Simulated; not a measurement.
**Band structure of LiPt**

```yaml
crystal:
  lattice:
    - [2.72800, 0.00000, 0.00000]
    - [-1.36400, 2.36252, 0.00000]
    - [0.00000, 0.00000, 4.22600]
  atoms:
    - { symbol: Li, position: [0.00000, 0.00000, 0.50000] }
    - { symbol: Pt, position: [0.66667, 0.33333, 0.00000] }
```

Atoms are numbered in the order listed.

The cell is COD entry 1523302, as deposited and not checked against the literature; nothing was relaxed.

Spin polarisation is left out, and whether a magnetic state lies lower isn't shown here.

No spin–orbit coupling, which matters for the heavy atoms here.

All numbers below come from DFT, PBEsol, all-electron LAPW, scalar-relativistic.

Settings: a Γ-centred 17×17×10 k mesh, Fermi–Dirac smearing of 0.03 eV, basis error target 0.5 meV/atom, no spin polarisation.

Points in fractions of the reciprocal vectors of this cell: Γ (0, 0, 0), M (0.5, 0, 0), K (0.333, 0.333, 0), A (0, 0, 0.5), L (0.5, 0, 0.5), H (0.333, 0.333, 0.5). The path joins them by straight lines in the order Γ–M–K–Γ–A–L–H–A–L; legs that retrace an earlier one aren't tabulated. Energies are in eV from the Fermi level.

Task: Metal or insulator at this level of theory?

Result: No gap opens: metallic or semimetallic.

Task: Tabulate bands 19 to 25, counted from the lowest band of the run, along the path.

Result: 
| k (1/Å) | point | band 19 | band 20 | band 21 | band 22 | band 23 | band 24 | band 25 |
| --- | --- | --- | --- | --- | --- | --- | --- | --- |
| 0.00 | Γ | -4.86 | -3.46 | -3.46 | -1.02 | -1.02 | 0.11 | 7.05 |
| 0.19 |  | -4.80 | -3.57 | -3.31 | -1.66 | -1.06 | 0.83 | 7.04 |
| 0.38 |  | -4.63 | -3.81 | -2.88 | -2.55 | -1.17 | 2.00 | 6.99 |
| 0.57 |  | -4.50 | -3.83 | -3.33 | -2.22 | -1.32 | 3.24 | 6.86 |
| 0.76 |  | -4.38 | -3.98 | -3.25 | -1.49 | -1.39 | 4.50 | 6.49 |
| 0.95 |  | -4.45 | -4.01 | -2.11 | -1.63 | -0.54 | 5.61 | 5.69 |
| 1.14 |  | -4.74 | -3.66 | -1.73 | -0.71 | 0.15 | 4.39 | 6.66 |
| 1.33 | M | -4.84 | -3.54 | -1.76 | 0.08 | 0.41 | 3.67 | 7.06 |
| 1.44 |  | -4.82 | -3.52 | -1.83 | -0.46 | 0.94 | 3.68 | 7.18 |
| 1.55 |  | -4.74 | -3.48 | -2.04 | -1.13 | 1.54 | 3.69 | 7.51 |
| 1.66 |  | -4.62 | -3.42 | -2.35 | -1.78 | 2.06 | 3.72 | 7.66 |
| 1.77 |  | -4.46 | -3.35 | -2.71 | -2.39 | 2.45 | 3.71 | 7.21 |
| 1.88 |  | -4.26 | -3.28 | -3.07 | -2.93 | 2.73 | 3.64 | 6.88 |
| 1.99 |  | -4.03 | -3.44 | -3.41 | -3.20 | 2.94 | 3.45 | 6.73 |
| 2.10 | K | -3.86 | -3.82 | -3.62 | -3.19 | 3.17 | 3.20 | 6.70 |
| 2.32 |  | -4.18 | -3.60 | -3.22 | -3.13 | 2.50 | 4.10 | 6.70 |
| 2.54 |  | -4.30 | -4.23 | -3.40 | -2.53 | 1.37 | 5.69 | 6.79 |
| 2.76 |  | -4.65 | -4.10 | -3.76 | -1.98 | -0.16 | 5.58 | 6.61 |
| 2.97 |  | -4.40 | -4.15 | -3.58 | -1.59 | -1.55 | 3.92 | 6.84 |
| 3.19 |  | -4.54 | -3.96 | -2.79 | -2.65 | -1.25 | 2.39 | 6.97 |
| 3.41 |  | -4.78 | -3.60 | -3.26 | -1.80 | -1.08 | 1.01 | 7.03 |
| 3.63 | Γ | -4.86 | -3.46 | -3.46 | -1.02 | -1.02 | 0.11 | 7.05 |
| 3.74 |  | -4.83 | -3.46 | -3.46 | -1.03 | -1.03 | -0.03 | 7.24 |
| 3.85 |  | -4.75 | -3.45 | -3.45 | -1.04 | -1.04 | -0.40 | 7.77 |
| 3.95 |  | -4.60 | -3.45 | -3.45 | -1.05 | -1.05 | -0.91 | 8.54 |
| 4.06 |  | -4.39 | -3.45 | -3.45 | -1.49 | -1.06 | -1.06 | 9.46 |
| 4.16 |  | -4.12 | -3.45 | -3.45 | -2.05 | -1.07 | -1.07 | 10.43 |
| 4.27 |  | -3.82 | -3.44 | -3.44 | -2.54 | -1.08 | -1.08 | 11.31 |
| 4.38 | A | -3.64 | -3.44 | -3.44 | -2.79 | -1.08 | -1.08 | 11.73 |
| 4.57 |  | -3.59 | -3.54 | -3.30 | -2.98 | -1.12 | -0.93 | 11.88 |
| 4.76 |  | -3.82 | -3.41 | -3.39 | -2.87 | -1.24 | -0.60 | 12.16 |
| 4.95 |  | -3.97 | -3.91 | -3.11 | -2.21 | -1.41 | -0.21 | 11.81 |
| 5.14 |  | -4.36 | -3.46 | -2.78 | -1.59 | -1.38 | 0.18 | 10.52 |
| 5.33 |  | -4.72 | -2.51 | -2.00 | -1.75 | -0.53 | 0.56 | 9.22 |
| 5.52 |  | -4.95 | -2.26 | -1.85 | -0.26 | 0.15 | 0.85 | 6.83 |
| 5.71 | L | -5.03 | -2.17 | -1.89 | 0.41 | 0.78 | 0.97 | 5.58 |
| 5.82 |  | -5.01 | -2.16 | -1.98 | -0.22 | 1.05 | 1.45 | 5.55 |
| 5.93 |  | -4.94 | -2.21 | -2.14 | -0.96 | 1.26 | 2.30 | 5.48 |
| 6.04 |  | -4.82 | -2.54 | -2.12 | -1.66 | 1.56 | 3.18 | 5.37 |
| 6.14 |  | -4.67 | -2.90 | -2.31 | -2.07 | 1.89 | 4.07 | 5.25 |
| 6.25 |  | -4.48 | -3.26 | -2.87 | -2.05 | 2.22 | 4.92 | 5.19 |
| 6.36 |  | -4.26 | -3.59 | -3.36 | -2.03 | 2.48 | 5.05 | 5.84 |
| 6.47 | H | -3.91 | -3.76 | -3.68 | -2.02 | 2.59 | 5.06 | 5.69 |
| 6.69 |  | -4.41 | -3.43 | -3.32 | -2.06 | 2.20 | 4.00 | 6.29 |
| 6.91 |  | -4.56 | -3.89 | -2.71 | -2.26 | 1.45 | 1.91 | 7.68 |
| 7.13 |  | -4.60 | -4.44 | -2.60 | -2.14 | -0.03 | 0.72 | 9.49 |
| 7.35 |  | -4.36 | -4.07 | -2.99 | -1.66 | -1.57 | 0.08 | 11.47 |
| 7.57 |  | -3.96 | -3.56 | -3.33 | -2.63 | -1.33 | -0.46 | 12.26 |
| 7.79 |  | -3.60 | -3.55 | -3.24 | -3.04 | -1.14 | -0.88 | 11.92 |
| 8.01 | A | -3.64 | -3.44 | -3.44 | -2.79 | -1.08 | -1.08 | 11.73 |

The run behind this (2 atoms in its input) took 1.8 min (wall time) on one thread of Arm Neoverse V1, with a peak memory of 0.64 GiB. Launch command: `dft run input.yaml --threads 1 --pin off --max-ram 3072MiB --backend cpu --events-out ev --progress --plain --runs-dir out`. The host was shared, and the program was a development build.
